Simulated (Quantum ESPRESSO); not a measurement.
Crystal: LaP.

```
CELL_PARAMETERS angstrom
0.00000 3.01250 3.01250
3.01250 0.00000 3.01250
3.01250 3.01250 0.00000
ATOMIC_POSITIONS crystal
La 0.00000 0.00000 0.00000
P 0.50000 0.50000 0.50000
```

Base run:

```yaml
Program: Quantum ESPRESSO 7.5
Functional: r2SCAN
Potentials_or_basis: SG15 PBE 1.2
Cutoff: 952 eV
Density_cutoff: 3810 eV
k_mesh: 6 × 6 × 6
Occupations: fermi-dirac, width 0.05 eV
Spin: no spin polarisation
```

Its results: band gap on the k mesh none (metal or under the smearing width); pressure 1.7 GPa.

Q: The run is repeated on the same cell with these changes: functional from r2SCAN to PBEsol. What comes out?

A: Band gap on the k mesh none (metal or under the smearing width); pressure -1.2 GPa.

Caveats: the potentials were made for another functional, which shifts forces and pressure; some levels on the path didn't converge (some runs); spin-orbit coupling is left out, which moves the levels of the heavy elements (some runs).

Wall time of the runs with 2 atoms in the input: PBEsol single point, 5.6 s on 4 MPI ranks of Intel Xeon 6975P-C (Granite Rapids); r2SCAN band structure, 7.4 min on 4 MPI ranks of Intel Xeon Platinum 8375C (Ice Lake). Each time covers all that its run computed. The hosts were shared with other jobs.
